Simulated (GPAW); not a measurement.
Nb2InS4 in GPAW: the effect of functional

The system is Nb2InS4, a slab with vacuum.

```
S Nb In
1.0
     3.33886    0.00000    0.00000
    -1.66943    2.89154    0.00000
     0.00000    0.00000   26.87560
S Nb In
4 2 1
Direct
  0.33333 0.66667 0.27906
  0.33333 0.66667 0.39553
  0.33333 0.66667 0.60447
  0.33333 0.66667 0.72094
  0.66667 0.33333 0.33729
  0.66667 0.33333 0.66271
  0.33333 0.66667 0.50000
```

The cell isn't the ideal one: the (0 0 1) slab of NbInS2, cut from the database cell, not relaxed.

Alike in all runs:

| Quantity | Value |
| --- | --- |
| Program | GPAW 26.7.0 |
| Task | single point |
| Cutoff | 450 eV |
| Basis | pw |
| k mesh | 9 × 9 × 1 |
| Occupations | fermi-dirac, width 0.05 eV |
| Spin | no spin polarisation |

| functional | potentials or basis | largest force (eV/Å) | work function (eV) |
| --- | --- | --- | --- |
| LDA | the program's PAW data sets (release 1.2.1) made for this functional | 0.87 | 6.16 |
| PBE | GPAW PAW data sets (gpaw-data 1.2.1) | 0.28 | 5.93 |
| PBEsol | PAW data sets generated in the run's folder for this functional | 0.61 | 5.97 |
| RPBE | the program's PAW data sets (release 1.2.1) made for this functional | 0.24 | 5.84 |
| r2SCAN | GPAW PAW data sets (gpaw-data 1.2.1) | 0.46 | 6.09 |
| vdW-DF-cx | GPAW PAW data sets (gpaw-data 1.2.1) | ? | ? |
| BEEF-vdW | GPAW PAW data sets (gpaw-data 1.2.1) | 0.26 | 6.26 |
| revPBE | the program's PAW data sets (release 1.2.1) made for this functional | 0.24 | 5.84 |
| WC | PAW data sets generated in the run's folder for this functional | 0.57 | 5.97 |

What does the run with functional vdW-DF-cx give?

Largest force 0.32 eV/Å; work function 6.07 eV.

Caveats: the PAW data sets were made with another functional, which shifts forces and pressure a little (some runs).

Time and hardware: 9 timed runs behind this (inputs of 7 atoms) took 85 s to 4.5 min of wall time each (median 89 s), on one thread of Arm Neoverse V2. Of these: RPBE single point, 85 s; PBE single point, 89 s; WC single point, 89 s; revPBE single point, 89 s; vdW-DF-cx single point, 90 s; r2SCAN single point, 4.5 min. The times give a sense of scale, and aren't a controlled comparison. The hosts were shared with other jobs.
